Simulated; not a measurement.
# CaH2O2 (Portlandite) (P-3m1): a series of runs, part 2 of 2

Earlier steps stand in the parts before.

## (3) Band structure, PBE0

input

```
crystal:
  lattice:
    - [3.589, 0.0, 0.0]
    - [-1.7945, 3.1081651742, 0.0]
    - [0.0, 0.0, 4.911]
  atoms:
    - { symbol: Ca, position: [0.0, 0.0, 0.0] }
    - { symbol: O, position: [0.6666666667, 0.3333333333, 0.2341] }
    - { symbol: O, position: [0.3333333333, 0.6666666667, 0.7659] }
    - { symbol: H, position: [0.6666666667, 0.3333333333, 0.4285] }
    - { symbol: H, position: [0.3333333333, 0.6666666667, 0.5715] }
hamiltonian:
  xc: pbe0
  pseudopotentials: { kind: paw }
kpoints:
  mp_grid: { grid: [6, 6, 4] }
  band_path:
    path:
      - [[0.0, 0.0, 0.0], [0.5, 0.0, 0.0], [0.3333333333, 0.3333333333, 0.0], [0.0, 0.0, 0.0], [0.0, 0.0, 0.5], [0.5, 0.0, 0.5], [0.3333333333, 0.3333333333, 0.5], [0.0, 0.0, 0.5]]
      - [[0.5, 0.0, 0.5], [0.5, 0.0, 0.0]]
      - [[0.3333333333, 0.3333333333, 0.0], [0.3333333333, 0.3333333333, 0.5]]
    npoints: 4
scf:
  occupations: { method: fermi_dirac, width: 0.05 }
  n_extra_bands: 12
output:
  forces: true
  stress: true
  eigenvalues: true
  fatbands: false
```

Potentials or basis: built-in PAW.

Standard output:

```text
Warning: output.stress: scf.convergence.dr2_threshold = 1e-7 eV (the SCF's general default) is looser than the 5e-10 eV advised for a printed stress (1e-10 eV for each atom of the cell: 5). What an SCF threshold leaves in a stress goes as its square root, and in the free energy as the threshold itself, and one threshold admits the most on a small cell: of the crystals measured, under no hybrid functional and no lock of the moments, on runs that ended without the residual-converged pass, on stresses that held no estimate of that error, the worst erred by over 100 MPa in a component at 1e-7 eV an atom and by under 5 at 1e-10. Set scf.convergence.dr2_threshold to 5e-10 eV or tighter. The threshold is an SCF's pass mark: one that does not reach it within its budget of iterations ends unconverged, or closes short of it on a stop that the run arms, and scf.convergence.dr2_threshold's page says what that costs each kind of run
Warning: output.stress: scf.exx.energy_threshold = 1e-6 eV is looser than the 5e-8 eV advised for a stress under a hybrid functional (1e-8 eV for each atom of the cell: 5). Every SCF of the exchange loop can meet its threshold on dr2 while the loop round them stops early: no threshold on dr2 bounds what that leaves in the stress. Set scf.exx.energy_threshold to 5e-8 eV or tighter. The threshold is the loop's pass mark: a loop that does not reach it within its budget of cycles ends unconverged, and scf.exx.energy_threshold's page has the law
scf.n_extra_bands = 12 over 12 filled bands (N_el = 24.0): the run solves 24 bands
GPUs: using 1 of 1 available (devices: 1).
Engine: dft, x86_64-unknown-linux-gnu
Pseudopotentials: kind: paw
Pseudopotential: Ca, paw, valence charge 10, recommended cutoff 420 eV (normal), Ca.paw
Pseudopotential: O, paw, valence charge 6, recommended cutoff 420 eV (normal), O.paw
Pseudopotential: H, paw, valence charge 1, recommended cutoff 420 eV (normal), H.paw
Functional definition: PBE0
  parameter a = 0.25
  parameter kappa = 0.804
  parameter beta = 0.06672455060314922
  exchange = (1 - a)*pbe_x(kappa = kappa, mu = beta*pi^2/3) + a*exact_x
  correlation = pbe_c(beta = beta)
device memory: the entry about to start is reckoned to put 0.7 GiB on a device that reports 76.4 GiB free (of which the cap on the GPU budget leaves the run 18.0 GiB)
GPU FFT provider: cuFFT
GPU libraries: cuBLAS 13.8.2, cuFFT 12.4.0, cuSOLVER 12.3.4
Crystal: 5 atoms, lattice volume = 54.783 Å³
Basis set: ecut = 420 eV, 1055 PW (Γ), exchange–correlation on 48×48×72 points (8 copies of the dense FFT grid, shifted against one another)
Bands: 24, of which v1, the nominal top of the filled ones, is band 12 counted from 1 (11 counted from 0)
Symmetry: 12 space group operations
Space group: P-3m1 (ITA 164), of the structure as read, at distance tolerance 3.8e-5 Å
k-points: 24 of 144
Non-local potential: Ca, projectors of the file, l = 0: 3, l = 1: 2, l = 2: 2
Non-local potential: O, projectors of the file, l = 0: 2, l = 1: 2, l = 2: 1
Non-local potential: H, projectors of the file, l = 0: 2, l = 1: 1
PAW form: soft (Blöchl's): semilocal exchange-correlation on the pseudo side does not see the compensation charge
[... 54 lines left out ...]
Stability not checked: this state was not tested for a lower state beside it, because the functional holds exact exchange (a hybrid, or Hartree-Fock), whose exchange loop this test does not read (fock_operator; see scf.lower_state_search)
Free energy (F): -2988.920607 eV
Frozen-core exchange: fock
Harris-Foulkes:  -2988.920607 eV  (|F-HF|=3.54e-9)
Internal energy: -2988.920607 eV  (E = F + TS)
E sigma→0 (E₀):  -2988.920607 eV
Fermi energy:    4.607525 eV
--- Per-component energies (eV) ---
  E_band       = -263.916465
  E_kinetic    = 662.083467
  E_local      = -1675.006188  (includes V_loc(G=0)·N_el)
  E_nonlocal   = 161.119730
  E_hartree    = 584.713616
  E_xc         = -234.729352
  E_vxc        = -296.593681  (∫ρ·V_xc dr)
  E_exx        = -81.795088  (= α·E_x^exact, valence–valence)
  E_paw        = -1165.818508  (= ΣΔE_a)
  E_vpaw       = -121.356708  (= ΣTr[D̂ρ^β])
  E_aug_tail   = 0.002419  (compensation charges beyond the density's cutoff)
  E_ewald      = -1239.294773
  E_core_change = -0.195930  (= ΣΔE_core)
  E_smearing   = -0.000000  (= −TS)
  E_closure    = 0.000000  (closes the sum)
  Σ components = -2988.920607   (vs F -2988.920607, Δ=0.00e0)
--- Forces (eV/Å), atoms counted from 1 ---
  atom   1  Ca    -0.00000000     0.00000000     0.00000000
  atom   2  O     -0.00000000     0.00000000    -0.29190663
  atom   3  O      0.00000000     0.00000000     0.29190663
  atom   4  H      0.00000000     0.00000000     0.20831990
  atom   5  H     -0.00000000     0.00000000    -0.20831990
  max |Σ_I F_I| component: 5.55e-17 eV/Å
--- Stress (GPa, compression-positive) ---
        0.099045       0.000000       0.000000
       -0.000000       0.099045       0.000000
        0.000000      -0.000000       1.186444
  P = ⅓ Tr σ = 0.4615 GPa (4.615 kbar)
--- Band table (eV; the first three rows and the last of 24) ---
  k-point 0: bands = ["-38.2885", "-18.5492", "-17.7133", "-17.7133", "-17.6192", "-16.2262", "-4.5195", "-2.3624", "0.0399", "0.0399", "1.2083", "1.2083", "7.9381", "11.7479", "12.2029", "12.2429", "12.2429", "14.0966", "14.0966", "17.1122", "19.7522", "19.7522", "21.3787", "21.9931"]
  k-point 1: bands = ["-38.2884", "-18.6464", "-17.7130", "-17.7130", "-17.4129", "-16.3446", "-4.2642", "-2.7479", "0.1150", "0.1150", "1.1094", "1.1094", "8.5974", "11.5050", "12.1445", "12.1445", "12.5383", "14.2206", "14.2206", "16.4013", "19.8178", "20.1207", "20.1207", "21.0539"]
  k-point 2: bands = ["-38.2882", "-18.7234", "-17.7128", "-17.7128", "-17.1778", "-16.5122", "-3.7129", "-3.4220", "0.2081", "0.2081", "0.9929", "0.9929", "9.5320", "11.2507", "12.0508", "12.0508", "12.3811", "14.3499", "14.3499", "16.6143", "18.0142", "20.2864", "20.4765", "20.4765"]
  k-point 23: bands = ["-38.2428", "-18.5130", "-18.5130", "-17.8704", "-16.5935", "-16.5935", "-3.4302", "-3.4302", "0.0874", "0.0874", "0.1222", "0.3284", "12.1023", "12.1023", "12.5443", "13.1596", "13.2627", "13.2627", "14.5990", "14.5990", "17.9799", "17.9799", "18.3694", "23.0792"]
```

bands.tsv:

```text
# k_distance	band_0	band_1	band_2	band_3	band_4	band_5	band_6	band_7	band_8	band_9	band_10	band_11	band_12	band_13	band_14	band_15	band_16	band_17	band_18	band_19	band_20	band_21	band_22	band_23
# fermi_ev = 4.607531
[... 57 lines left out ...]
7.282056	-42.850363	-23.123410	-23.123410	-22.476914	-21.197221	-21.197221	-8.023618	-8.023618	-4.672025	-4.541306	-4.541306	-4.085411	7.301986	7.301986	7.363389	8.736702	8.736702	9.291689	10.110347	10.110347	13.539801	13.539801	13.777170	18.371536
7.441982	-42.850340	-23.120545	-23.120545	-22.477914	-21.201049	-21.201049	-8.037719	-8.037719	-4.520114	-4.520114	-4.485304	-4.279116	7.494743	7.494743	7.936730	8.552069	8.655165	8.655165	9.991443	9.991443	13.372374	13.372374	13.761906	18.471709
```

Wall time 32 s (1 × NVIDIA H100 80GB HBM3 with 2 threads of AMD EPYC 7R13 (Zen 3), shared host); peak memory 2.1 GiB.

Results:

* Free energy: -2988.9206 eV
* Pressure: 0.5 GPa
* Largest force: 0.292 eV/Å
* Band gap on the k mesh: 6.73 eV, direct
* Band gap along the path: 6.73 eV, direct

Forces in eV/Å, atoms in the order of the input:
```
Ca   0.000  0.000  0.000
O    0.000  0.000 -0.292
O    0.000  0.000  0.292
H    0.000  0.000  0.208
H    0.000  0.000 -0.208
```

Stress tensor (GPa, compression positive):
```
0.10 0.00 0.00
0.00 0.10 0.00
0.00 0.00 1.19
```

Levels at the corners of the path, in eV from the valence-band top:
```
point  band 8  band 9  band 10  band 11  band 12  band 13  band 14  band 15  band 16  band 17
    Γ   -3.57   -1.17    -1.17     0.00     0.00     6.73    10.54    10.99    11.03    11.03
    M   -4.49   -2.01    -0.90    -0.74    -0.64     8.79    10.14    10.46    12.36    12.69
    K   -4.54   -1.69    -1.27    -1.27    -0.23     9.66    10.00    10.00    12.27    12.27
    Γ   -3.57   -1.17    -1.17     0.00     0.00     6.73    10.54    10.99    11.03    11.03
    A   -4.63   -1.00    -1.00    -0.22    -0.22     8.32    10.04    10.84    10.84    11.17
    L   -4.46   -1.38    -1.02    -1.00    -0.35     9.68    10.58    11.08    11.90    12.31
    H   -4.64   -1.12    -1.12    -1.09    -0.88    10.89    10.89    11.34    11.95    12.05
    A   -4.63   -1.00    -1.00    -0.22    -0.22     8.32    10.04    10.84    10.84    11.17
    L   -4.46   -1.38    -1.02    -1.00    -0.35     9.68    10.58    11.08    11.90    12.31
    M   -4.49   -2.01    -0.90    -0.74    -0.64     8.79    10.14    10.46    12.36    12.69
    K   -4.54   -1.69    -1.27    -1.27    -0.23     9.66    10.00    10.00    12.27    12.27
    H   -4.64   -1.12    -1.12    -1.09    -0.88    10.89    10.89    11.34    11.95    12.05
```

Caveat: the pressure holds a Pulay correction of +0.4 GPa for the finite cutoff; the PAW data sets come from PBE, with cores solved anew for the run's functional, which leaves a small shift of forces and pressure; the thresholds are loose for stress.
